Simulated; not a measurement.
## BiO: the effect of functional

Crystal: BiO.

```
Bi O
1.0
     1.95907    1.13107    3.05859
    -1.95907    1.13107    3.05859
     0.00000   -2.26214    3.05859
Bi O
1 1
Direct
  0.00727 0.00727 0.00727
  0.26773 0.26773 0.26773
```

The cell comes from a database or a generator and needn't be the stable form of this composition.

The cell isn't the ideal one: volume scaled by 0.94.

Alike in all runs:

| Property | Result |
| --- | --- |
| Program | unnamed code |
| Task | single point |
| Potentials or basis | built-in PAW |
| k mesh | 8 × 8 × 8 |
| Occupations | fermi-dirac, width 0.05 eV |
| Spin | no spin polarisation |

```csv
functional,cutoff,pressure (GPa),largest force (eV/Å)
LDA,420 eV (not typed: the program's choice for these potentials),0.0,0.02
PBEsol,420 eV (not typed: the program's choice for these potentials),2.4,0.01
r2SCAN,500 eV (not typed: the program's choice for these potentials),?,?
```

Question: What does the run with functional r2SCAN give?

Answer: Pressure 3.6 GPa; largest force 0.05 eV/Å.

Caveats: an odd number of electrons without spin polarisation forces a metal; a magnetic or distorted state may lie lower; the PAW data sets come from PBE, with cores solved anew for the run's functional, which leaves a small shift of forces and pressure.

Wall time of the runs with 2 atoms in the input: PBEsol single point, 3.6 s; LDA single point, 5 s; r2SCAN single point, 9.7 s. They ran on 2 threads of Intel Xeon at 2.5 GHz (Skylake/Cascade Lake). This isn't a like-for-like benchmark. The hosts were shared, and the program was a development build.
